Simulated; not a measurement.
**MgO$_{2}$ (R-3m), one atom moved over a plane**

Theory: DFT r2SCAN, scalar-relativistic, plane waves, PAW. Settings: plane waves to 500 eV, k-mesh 12×12×12 (Γ-centred), Gaussian smearing 0.05 eV. No spin polarisation. Energies are free energies at this smearing, counted from the undisturbed cell; pressure is positive in compression.

The starting cell (as given, not relaxed at this level; it stands at -5.4 GPa, and it needn't be the usual structure):

```
CELL_PARAMETERS angstrom
1.60476 0.92651 3.49398
-1.60476 0.92651 3.49398
0.00000 -1.85302 3.49398
ATOMIC_POSITIONS crystal
Mg 0.00000 0.00000 0.00000
O 0.42879 0.42879 0.42879
O 0.57121 0.57121 0.57121
```

Atom 1 (Mg) is moved by p along (0.707, 0.707, 0.000) and q along (0.000, 0.000, 1.000) (Å), all else fixed. Points are written (p, q).

Energy above the undisturbed cell in eV/cell (a dash: not computed):

```csv
p \ q,-0.200,-0.100,0.000,0.100,0.200
-0.200,0.29,0.19,0.16,0.20,?
-0.100,?,–,–,–,–
0.000,0.13,–,0.00,–,0.13
0.100,–,–,–,–,?
0.200,?,0.20,0.16,0.19,0.29
```

(1) Fill in the withheld energies.

## Answers

(1) (-0.200, 0.200): 0.33; (-0.100, -0.200): 0.17; (0.100, 0.200): 0.17; (0.200, -0.200): 0.33.

Time and hardware: 8 of the runs behind this (r2SCAN single point; inputs of 3 atoms) needed 7.4 s to 2.4 min of wall time each (median 2.3 min), on one thread of Intel Xeon 6975P-C (Granite Rapids) or Intel Xeon at 2.5 GHz (Skylake/Cascade Lake). The hosts were shared, and the program was a development build.
